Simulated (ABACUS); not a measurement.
LiHF2:

```
F Li H
1.0
     1.46698    0.84696    4.36669
    -1.46698    0.84696    4.36669
     0.00000   -1.69393    4.36669
F Li H
2 1 1
Direct
  0.58670 0.58670 0.58670
  0.41330 0.41330 0.41330
  0.00000 0.00000 0.00000
  0.50000 0.50000 0.50000
```

The cell comes from a database or a generator and needn't be the stable form of this composition.

| Item | Value |
| --- | --- |
| Program | ABACUS 3.10.1 |
| Task | single point |
| Functional | PBE |
| Potentials or basis | PseudoDojo NC SR 0.4.1 PBE standard |
| Cutoff | 1143 eV |
| Density cutoff | 4572 eV |
| Basis | plane waves |
| k mesh | 11 × 11 × 11 |
| Occupations | fermi-dirac, width 0.05 eV |
| Spin | no spin polarisation |

On this cell: pressure 4.1 GPa; largest force 0.013 eV/Å; band gap on the k mesh 8.48 eV, indirect (least direct gap 8.68 eV).

The same run follows on a disturbed copy (atoms moved at random, drawn with an rms of 0.05 Å):

```xyz
4
Lattice="1.4670 0.8470 4.3667 -1.4670 0.8470 4.3667 0.0000 -1.6939 4.3667" Properties=species:S:1:pos:R:3 pbc="T T T"
F    -0.0820   -0.0173    7.6935
F    -0.0050    0.0110    5.3989
Li   -0.0021   -0.0092   -0.0204
H     0.0321   -0.0186    6.5514
```

Problem. What does the disturbed cell give?

Solution. The energy moves by +6.8 meV/atom; pressure 3.3 GPa; largest force 0.560 eV/Å; band gap on the k mesh 8.35 eV, indirect (least direct gap 8.53 eV).

Forces in eV/Å, atoms in the order of the input:
```
F    0.340  0.008 -0.444
F    0.152 -0.076  0.453
Li  -0.113 -0.008  0.108
H   -0.378  0.075 -0.117
```

Stress tensor (GPa, compression positive):
```
 4.33  0.15 -0.75
 0.15  4.39 -0.32
-0.75 -0.32  1.09
```

Caveats: an odd mesh through Γ misses points on the zone boundary, where band edges often lie.

Time and hardware: of two timed runs behind this (PBE single point; inputs of 4 atoms), the shorter took 30 s of wall time and the longer 2.5 min, on 4 MPI ranks of AMD EPYC 9R14 (Zen 4). Launch command: `OMP_NUM_THREADS=1 mpirun -np 4 abacus > log`. The hosts were shared, so the times are rough.
